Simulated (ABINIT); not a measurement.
LaP:

```
La P
1.0
     0.00000    3.01250    3.01250
     3.01250    0.00000    3.01250
     3.01250    3.01250    0.00000
La P
1 1
Direct
  0.00000 0.00000 0.00000
  0.50000 0.50000 0.50000
```

```yaml
Program: ABINIT 10.8.3 (patched build)
Task: relaxation of cell and atoms
Functional: PBEsol
Potentials_or_basis: PseudoDojo NC SR PBEsol v0.4.1 standard
Cutoff: 1497 eV
k_mesh: 6 × 6 × 6
Occupations: fermi-dirac, width 0.05 eV
Spin: no spin polarisation
```

At the start: pressure -1.7 GPa; volume 27.34 Å³/atom.

How do energy, volume and symmetry change on relaxing?

Over 4 steps the energy falls by 3.5 meV/atom and the volume is 26.71 Å³/atom (-2.3 %); space group Fm-3m (No. 225, to 0.05 Å).

The path:
```csv
step,energy change (eV),largest force (eV/Å),pressure (GPa),volume (Å³)
1,0.0000,0.0000,-1.73,54.68
2,-0.0028,0.0000,-1.35,54.39
3,-0.0069,0.0000,0.03,53.40
4,-0.0069,0.0000,0.00,53.42
```

Final structure:
```yaml
crystal:
  lattice:
    - [0.00000, 2.98919, 2.98919]
    - [2.98919, 0.00000, 2.98919]
    - [2.98919, 2.98919, 0.00000]
  atoms:
    - { symbol: La, position: [0.00000, 0.00000, 0.00000] }
    - { symbol: P, position: [0.50000, 0.50000, 0.50000] }
```

A run of the PBEsol cell relaxation behind this (2 atoms in its input) took 2.7 min (wall time) on 4 MPI ranks of Intel Xeon 6975P-C (Granite Rapids). Launch command: `mpirun --bind-to none -np 4 abinit run.abi > log 2>&1`. The host was shared with other jobs.
